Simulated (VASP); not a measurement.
The system is CdO.

```xyz
4
Lattice="3.6439 0.0000 0.0000 -1.8219 3.1557 0.0000 0.0000 0.0000 5.7285" Properties=species:S:1:pos:R:3 pbc="T T T"
Cd    0.0000    2.1038    5.7208
Cd    1.8219    1.0519    2.8566
O     0.0000    2.1038    2.2126
O     1.8219    1.0519    5.0768
```

Measurements of this composition are mostly on another form, of space group No. 225.

* Program: VASP 6.6.1
* Task: relaxation of cell and atoms
* Functional: BLYP
* Potentials or basis: VASP PAW PBE potentials, release 64 (Cd, O)
* Cutoff: 600 eV
* k mesh: 8 × 8 × 5
* Occupations: fermi-dirac, width 0.05 eV
* Spin: no spin polarisation

At the start: pressure 7.4 GPa; volume 16.47 Å³/atom.

Question: Where does the relaxation end?

Answer: Over 13 steps the energy falls by 27.4 meV/atom and the volume is 17.73 Å³/atom (+7.7 %); space group P6_3mc (No. 186, to 0.05 Å).

Step by step:
```tsv
step	energy change (eV)	largest force (eV/Å)	pressure (GPa)	volume (Å³)
1	0.0000	0.0095	7.38	65.87
2	-0.0867	0.0336	-2.68	73.37
3	-0.1081	0.0209	-0.01	70.89
4	-0.1080	0.0203	0.12	70.79
5	-0.1084	0.0276	0.12	70.80
6	-0.1088	0.0501	0.11	70.84
7	-0.1091	0.0413	0.05	70.90
8	-0.1095	0.0243	-0.08	71.03
9	-0.1093	0.0110	-0.39	71.28
10	-0.1096	0.0111	-0.21	71.13
11	-0.1097	0.0012	-0.07	71.01
12	-0.1097	0.0067	-0.01	70.96
13	-0.1098	0.0006	0.03	70.94
```

Final structure:
```yaml
crystal:
  lattice:
    - [3.71759, 0.00000, 0.00000]
    - [-1.85879, 3.21952, 0.00000]
    - [0.00000, 0.00000, 5.92694]
  atoms:
    - { symbol: Cd, position: [0.33333, 0.66667, 0.00101] }
    - { symbol: Cd, position: [0.66667, 0.33333, 0.50101] }
    - { symbol: O, position: [0.33333, 0.66667, 0.38389] }
    - { symbol: O, position: [0.66667, 0.33333, 0.88389] }
```

Caveat: the PAW data sets were made with another functional, which shifts forces and pressure a little.

Cost: the BLYP cell relaxation behind this (4 atoms in its input) needed 9.3 min of wall time on one MPI rank of Intel Xeon Platinum 8488C (Sapphire Rapids). Launch command: `mpirun -np 1 vasp_std > vasp.out`. The host was shared with other jobs, which can slow a run.
